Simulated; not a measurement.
Input, command and steps of a relaxation.

```yaml
crystal:
  lattice:
    - [5.8770852149, 1.0e-10, 0.0]
    - [-2.9385426075, 5.0897050962, 0.0]
    - [0.0, 0.0, 4.7969571518]
  atoms:
    - { symbol: Ag, position: [0.5, 0.5, 0.5] }
    - { symbol: Ag, position: [0.5, 0.0, 0.5] }
    - { symbol: Ag, position: [0.0, 0.5, 0.5] }
    - { symbol: Ag, position: [0.0, 0.0, 0.5] }
    - { symbol: Au, position: [0.3333333333, 0.1666666667, 0.0] }
    - { symbol: Au, position: [0.3333333333, 0.6666666667, 0.0] }
    - { symbol: Au, position: [0.8333333333, 0.1666666667, 0.0] }
    - { symbol: Au, position: [0.8333333333, 0.6666666667, 0.0] }
    - { symbol: H, position: [0.1666666667, 0.3333333333, 0.2222222222] }
basis:
  ecutwfc: 420
kpoints:
  mp_grid: { grid: [6, 6, 6] }
hamiltonian:
  xc: pbe
scf:
  occupations: { method: gaussian, width: 0.1 }
output:
  forces: true
  stress: true
  eigenvalues: true
relax:
  adjacent_minimum: "off"
  f_tol: 0.025
  max_steps: 70
  cell: { stress_tol: 0.12 }
```

```bash
dft run input.yaml --threads 2 --pin off --max-ram 5120MiB --backend cpu --events-out ev --progress --plain --runs-dir out
```

Computed with DFT PBE, scalar-relativistic, plane waves, PAW.

Of 9 frames 9 are shown, positions in Å and forces in eV/Å; the SCF threshold varies from step to step. Steps run on the plane waves of an earlier cell, with a Pulay correction in the pressure. The basis is chosen afresh for the last frame, the zero of the energies, and can be on the way; energy and pressure step there, also at an unchanged geometry.

```xyz
9
Lattice="5.8771 0.0000 0.0000 -2.9385 5.0897 0.0000 0.0000 0.0000 4.7970" Properties=species:S:1:pos:R:3:forces:R:3 pbc="T T T" step=1 free_energy_over_end_meV_per_atom=21.58 pressure_GPa=2.36
Ag    1.4693    2.5449    2.3985    0.2490    0.1440    0.1940
Ag    2.9385    0.0000    2.3985    0.0000    0.0000    0.1070
Ag   -1.4693    2.5449    2.3985   -0.2490    0.1440    0.1940
Ag    0.0000    0.0000    2.3985    0.0000   -0.2870    0.1940
Au    1.4693    0.8483    0.0000    0.4460   -0.2570   -0.1240
Au    0.0000    3.3931    0.0000    0.0000    0.5150   -0.1240
Au    4.4078    0.8483    0.0000   -0.4460   -0.2570   -0.1240
Au    2.9385    3.3931    0.0000    0.0000    0.0000   -0.1120
H     0.0000    1.6966    1.0660    0.0000    0.0000   -0.2070
9
Lattice="5.9684 0.0000 0.0000 -2.9842 5.1688 0.0000 0.0000 0.0000 4.8698" Properties=species:S:1:pos:R:3:forces:R:3 pbc="T T T" step=2 free_energy_over_end_meV_per_atom=20.64 pressure_GPa=-2.25
Ag    1.5289    2.6056    2.4731   -0.1390   -0.0800   -0.0890
Ag    2.9842    0.0000    2.4706    0.0000    0.0000   -0.1690
Ag   -1.5289    2.6056    2.4731    0.1390   -0.0800   -0.0890
Ag    0.0000   -0.0424    2.4731    0.0000    0.1610   -0.0890
Au    1.5756    0.8133   -0.0049   -0.5560    0.3210    0.2260
Au    0.0000    3.5423   -0.0049    0.0000   -0.6420    0.2260
Au    4.3928    0.8133   -0.0049    0.5560    0.3210    0.2260
Au    2.9842    3.4459   -0.0053    0.0000    0.0000    0.1330
H     0.0000    1.7229    0.9516    0.0000    0.0000   -0.3760
9
Lattice="5.9356 0.0000 0.0000 -2.9678 5.1404 0.0000 0.0000 0.0000 4.8269" Properties=species:S:1:pos:R:3:forces:R:3 pbc="T T T" step=3 free_energy_over_end_meV_per_atom=10.96 pressure_GPa=-0.62
Ag    1.5056    2.5827    2.4425   -0.0030   -0.0020    0.0070
Ag    2.9678    0.0000    2.4338    0.0000    0.0000   -0.0260
Ag   -1.5056    2.5827    2.4425    0.0030   -0.0020    0.0070
Ag    0.0000   -0.0250    2.4425    0.0000    0.0040    0.0070
Au    1.5309    0.8296    0.0023   -0.1180    0.0680    0.0940
Au    0.0000    3.4812    0.0023    0.0000   -0.1360    0.0940
Au    4.4047    0.8296    0.0023    0.1180    0.0680    0.0940
Au    2.9678    3.4269    0.0074    0.0000    0.0000    0.0360
H     0.0000    1.7135    0.9508    0.0000    0.0000   -0.3130
9
Lattice="5.9242 0.0000 0.0000 -2.9621 5.1305 0.0000 0.0000 0.0000 4.8136" Properties=species:S:1:pos:R:3:forces:R:3 pbc="T T T" step=4 free_energy_over_end_meV_per_atom=7.79 pressure_GPa=0.25
Ag    1.4982    2.5751    2.4430    0.0380    0.0220    0.0390
Ag    2.9621    0.0000    2.4327    0.0000    0.0000   -0.0010
Ag   -1.4982    2.5751    2.4430   -0.0380    0.0220    0.0390
Ag    0.0000   -0.0197    2.4430    0.0000   -0.0430    0.0390
Au    1.5239    0.8304    0.0141   -0.0200    0.0110    0.0470
Au    0.0000    3.4698    0.0141    0.0000   -0.0230    0.0470
Au    4.4004    0.8304    0.0141    0.0200    0.0110    0.0470
Au    2.9621    3.4204    0.0221    0.0000    0.0000    0.0140
H     0.0000    1.7102    0.8707    0.0000    0.0000   -0.2700
9
Lattice="5.9288 0.0000 0.0000 -2.9644 5.1345 0.0000 0.0000 0.0000 4.8173" Properties=species:S:1:pos:R:3:forces:R:3 pbc="T T T" step=5 free_energy_over_end_meV_per_atom=2.74 pressure_GPa=0.49
Ag    1.5002    2.5776    2.4695    0.0250    0.0140    0.0280
Ag    2.9644    0.0000    2.4526    0.0000    0.0000    0.0080
Ag   -1.5002    2.5776    2.4695   -0.0250    0.0140    0.0280
Ag    0.0000   -0.0208    2.4695    0.0000   -0.0290    0.0280
Au    1.5292    0.8286    0.0377    0.0850   -0.0490    0.0040
Au    0.0000    3.4773    0.0377    0.0000    0.0980    0.0040
Au    4.3997    0.8286    0.0377   -0.0850   -0.0490    0.0040
Au    2.9644    3.4230    0.0510    0.0000    0.0000    0.0200
H     0.0000    1.7115    0.6799    0.0000    0.0000   -0.1250
9
Lattice="5.9557 0.0000 0.0000 -2.9778 5.1578 0.0000 0.0000 0.0000 4.8223" Properties=species:S:1:pos:R:3:forces:R:3 pbc="T T T" step=6 free_energy_over_end_meV_per_atom=0.60 pressure_GPa=-0.15
Ag    1.5024    2.5867    2.4933    0.0390    0.0230    0.0160
Ag    2.9778    0.0000    2.4765    0.0000    0.0000   -0.0050
Ag   -1.5024    2.5867    2.4933   -0.0390    0.0230    0.0160
Ag    0.0000   -0.0156    2.4933    0.0000   -0.0450    0.0160
Au    1.5568    0.8204    0.0601   -0.0560    0.0330    0.0060
Au    0.0000    3.5169    0.0601    0.0000   -0.0650    0.0060
Au    4.3988    0.8204    0.0601    0.0560    0.0330    0.0060
Au    2.9778    3.4385    0.0799    0.0000    0.0000   -0.0030
H     0.0000    1.7193    0.4996    0.0000    0.0000   -0.0570
9
Lattice="5.9524 0.0000 0.0000 -2.9762 5.1549 0.0000 0.0000 0.0000 4.8285" Properties=species:S:1:pos:R:3:forces:R:3 pbc="T T T" step=7 free_energy_over_end_meV_per_atom=0.27 pressure_GPa=-0.01
Ag    1.5056    2.5876    2.5062    0.0090    0.0050   -0.0020
Ag    2.9762    0.0000    2.4841    0.0000    0.0000   -0.0020
Ag   -1.5056    2.5876    2.5062   -0.0090    0.0050   -0.0020
Ag    0.0000   -0.0202    2.5062    0.0000   -0.0110   -0.0020
Au    1.5554    0.8203    0.0665    0.0040   -0.0020    0.0070
Au    0.0000    3.5143    0.0665    0.0000    0.0040    0.0070
Au    4.3970    0.8203    0.0665   -0.0040   -0.0020    0.0070
Au    2.9762    3.4366    0.0910    0.0000    0.0000   -0.0010
H     0.0000    1.7183    0.4370    0.0000    0.0000   -0.0120
9
Lattice="5.9547 0.0000 0.0000 -2.9774 5.1570 0.0000 0.0000 0.0000 4.8275" Properties=species:S:1:pos:R:3:forces:R:3 pbc="T T T" step=8 free_energy_over_end_meV_per_atom=0.24 pressure_GPa=-0.01
Ag    1.5075    2.5893    2.5085   -0.0010   -0.0010   -0.0030
Ag    2.9774    0.0000    2.4867    0.0000    0.0000    0.0010
Ag   -1.5075    2.5893    2.5085    0.0010   -0.0010   -0.0030
Ag    0.0000   -0.0217    2.5085    0.0000    0.0010   -0.0030
Au    1.5578    0.8196    0.0705   -0.0050    0.0030    0.0050
Au    0.0000    3.5178    0.0705    0.0000   -0.0050    0.0050
Au    4.3970    0.8196    0.0705    0.0050    0.0030    0.0050
Au    2.9774    3.4380    0.0945    0.0000    0.0000   -0.0030
H     0.0000    1.7190    0.4097    0.0000    0.0000   -0.0050
9
Lattice="5.9547 0.0000 0.0000 -2.9774 5.1570 0.0000 0.0000 0.0000 4.8275" Properties=species:S:1:pos:R:3:forces:R:3 pbc="T T T" step=9 free_energy_over_end_meV_per_atom=0.00 pressure_GPa=-0.02
Ag    1.5075    2.5893    2.5085   -0.0010   -0.0010   -0.0030
Ag    2.9774    0.0000    2.4867    0.0000    0.0000    0.0010
Ag   -1.5075    2.5893    2.5085    0.0010   -0.0010   -0.0030
Ag    0.0000   -0.0217    2.5085    0.0000    0.0010   -0.0030
Au    1.5578    0.8196    0.0705   -0.0050    0.0030    0.0050
Au    0.0000    3.5178    0.0705    0.0000   -0.0050    0.0050
Au    4.3970    0.8196    0.0705    0.0050    0.0030    0.0050
Au    2.9774    3.4380    0.0945    0.0000    0.0000   -0.0030
H     0.0000    1.7190    0.4097    0.0000    0.0000   -0.0050
```

Time: 3.1 min on 2 threads of Arm Neoverse V2, with other jobs on the host, peak memory 0.65 GiB.

Spin–orbit coupling is left out, which can shift energies with elements as heavy as these.